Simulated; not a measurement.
# CsAuBr3: the cell at several levels of theory

The task here is to estimate one member of a computed series from the others.

Program: an electronic-structure code. PAW datasets, plane waves, zero pressure. Spin-unpolarised throughout; all numbers are computed.

**Starting point**

Space group I4/mmm (No. 139), tetragonal; conventional cell a = 7.810 Å, c = 11.461 Å, 34.96 Å³ an atom. Near Cs stand 12 Br at 3.93–3.99 Å; near Au stand 4 Br at 2.49 Å; near Au stand 2 Br at 2.44 Å; near Br stand 1 Au at 2.44 Å; near Br stand 1 Au at 2.49 Å.

Coordinates:

```
CELL_PARAMETERS angstrom
-3.90507 3.90507 5.73060
3.90507 -3.90507 5.73060
3.90507 3.90507 -5.73060
ATOMIC_POSITIONS crystal
Cs 0.25000 0.75000 0.50000
Cs 0.75000 0.25000 0.50000
Au 0.00000 0.00000 0.00000
Au 0.50000 0.50000 0.00000
Br 0.28691 0.28691 0.00000
Br 0.22545 0.77455 0.00000
Br 0.71309 0.71309 0.00000
Br 0.22545 0.22545 0.45089
Br 0.77455 0.22545 0.00000
Br 0.77455 0.77455 0.54911
```

Set-up of the first run:

input.yaml

```yaml
crystal:
  lattice:
    - [-3.9050657301, 3.9050657301, 5.7306000995]
    - [3.9050657301, -3.9050657301, 5.7306000995]
    - [3.9050657301, 3.9050657301, -5.7306000995]
  atoms:
    - { symbol: Cs, position: [0.25, 0.75, 0.5] }
    - { symbol: Cs, position: [0.75, 0.25, 0.5] }
    - { symbol: Au, position: [0.0, 0.0, 0.0] }
    - { symbol: Au, position: [0.5, 0.5, 0.0] }
    - { symbol: Br, position: [0.28690802, 0.28690802, 0.0] }
    - { symbol: Br, position: [0.225445, 0.774555, 0.0] }
    - { symbol: Br, position: [0.71309198, 0.71309198, 0.0] }
    - { symbol: Br, position: [0.225445, 0.225445, 0.45089] }
    - { symbol: Br, position: [0.774555, 0.225445, 0.0] }
    - { symbol: Br, position: [0.774555, 0.774555, 0.54911] }
kpoints:
  mp_grid: { grid: [4, 4, 4] }
hamiltonian:
  xc: pbe
scf:
  occupations: { method: fermi_dirac, width: 0.02 }
relax:
  f_tol: 0.005
  cell: {}
output:
  write_density: true
  write_potential: true
  elf: true
  volumetric_format: npy
```

Command:

```
$ dft run input.yaml --threads 4 --pin off --max-ram 7372MiB --backend cpu --events-out ev --progress --plain --runs-dir out
```

Steps of the session up to this table: Relaxing with PBE; r2SCAN: cell and atoms; PBEsol: cell and atoms; LDA: cell and atoms.

One table of the session follows, with a row left open; its other results are not shown here.

It belongs to the step «The cells side by side». 

```
 level  a (Å)   c (Å)  volume (Å³/atom)
   PBE  7.946  11.803            37.261
r2SCAN      ?       ?                 ?
PBEsol  7.655  11.268            33.019
   LDA  7.498  10.943            30.760
```

Q: Estimate the row for r2SCAN from the others.

The run gave: a (Å): 7.807; c (Å): 11.486; volume (Å³/atom): 35.003. In the column «a (Å)» it lies between PBEsol (7.655) and PBE (7.946).

Wall time of the runs with 10 atoms in the input: PBE relaxation, 20 s; PBEsol relaxation, 25 s; LDA relaxation, 26 s; r2SCAN relaxation, 48 s. They ran on 4 threads of Intel Xeon Platinum 8488C (Sapphire Rapids). Each time covers all that its run computed. The hosts were shared with other jobs. The program was a development build.
